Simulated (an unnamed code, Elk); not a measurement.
How settings move the results for Tl

```
CELL_PARAMETERS angstrom
-1.95600 1.95600 1.95600
1.95600 -1.95600 1.95600
1.95600 1.95600 -1.95600
ATOMIC_POSITIONS crystal
Tl 0.00000 0.00000 0.00000
```

The cell is the one relaxed in the Materials Project (mp-39), not relaxed further here; entries there can be hypothetical.

Spin–orbit coupling is left out, though it moves levels of the heavy atoms by tenths of an eV or more.

Sphere radii of the base run: Tl 2.80 bohr.

Theory: DFT, PBE, all-electron APW+lo, Dirac cores, scalar-relativistic bands (Elk 11.2.3 with local patches).

Settings: a Γ-centred 12×12×12 k mesh, Fermi–Dirac smearing of 0.0544 eV, R·Kmax = 8 on the mean sphere radius, lmax = 10, no spin polarisation; the unnamed code's LAPW agrees with Elk's plain run of this crystal in finding no gap (where the two part, Elk's levels and gaps are left out). One setting is then changed at a time.

| smearing | free energy less the base's (meV/atom) | Tl 1s below the Fermi level (eV) | charge in the sphere of Tl (e) | loops | basis size at Γ |
| --- | --- | --- | --- | --- | --- |
| Fermi–Dirac 0.0544 eV (base) | 0.0 | 85488.19 | 79.563 | 17 | 96 |
| Fermi–Dirac 0.136 eV | -15.5 | 85488.21 | 79.564 | 17 | 96 |
| Fermi–Dirac 0.272 eV | -61.8 | 85488.25 | 79.565 | 17 | 96 |

Wall times: unnamed code, 7.8 s, on one thread (processor not recorded). The unnamed code was a development build.
